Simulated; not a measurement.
TaC: from pressures at one cell to lattice constants

```
Ta C
1.0
     0.00000    2.23390    2.23390
     2.23390    0.00000    2.23390
     2.23390    2.23390    0.00000
Ta C
1 1
Direct
  0.00000 0.00000 0.00000
  0.50000 0.50000 0.50000
```

The cell is the one relaxed in the Materials Project (mp-1086), not relaxed further here; entries there can be hypothetical.

Spin polarisation is left out, and whether a magnetic state lies lower isn't shown here.

No spin–orbit coupling, which matters for the heavy atoms here.

All-electron LAPW, scalar-relativistic.

Numerical set-up: a Γ-centred 13×13×13 k mesh, Fermi–Dirac smearing of 0.05 eV, basis error target 1 meV/atom, no spin polarisation.

With r²SCAN, a Birch–Murnaghan fit over five volumes gives V0 = 11.10 Å³/atom, B0 = 335.9 GPa and B0′ = 4.12. At the listed cell (11.15 Å³/atom) the functionals give these pressures:

```json
{"functional": "r²SCAN", "P (GPa)": "-1.38"}
{"functional": "LDA", "P (GPa)": "-12.28"}
{"functional": "PBEsol", "P (GPa)": "-6.38"}
{"functional": "PBE", "P (GPa)": "1.65"}
```

(1) Taking the stiffness at this cell, B = B0 + B0′P = 330.2 GPa, to hold for all functionals, estimate each one's zero-pressure volume for this shape.

(2) A second PBEsol run at V/V(cell) = 0.96 gives 7.62 GPa. Use both PBEsol points to improve its estimate.

Results:

(1) Murnaghan's form from the cell, V0 = V (1 − B0′P/B)^(−1/B0′), gives LDA 10.77, PBEsol 10.94, PBE 11.20 Å³/atom, against 11.10 for r²SCAN; in length, LDA -1.0 %, PBEsol -0.5 %, PBE +0.3 % from r²SCAN. Each functional's own stiffness differs, by 20 to 30 % at times, and the shifts of volume are uncertain by as much.

(2) The mean modulus over that step is −ΔP/Δln V = 343 GPa. A Murnaghan curve with the same B0′ through both points has B0 = 341 GPa and V0 = 10.93 Å³/atom, which confirms the first estimate of 10.94.

Cost: 9 timed runs behind this (inputs of 2 atoms) took 20 to 38 s of wall time each (median 26 s), on one thread (processor not recorded). The program was a development build.
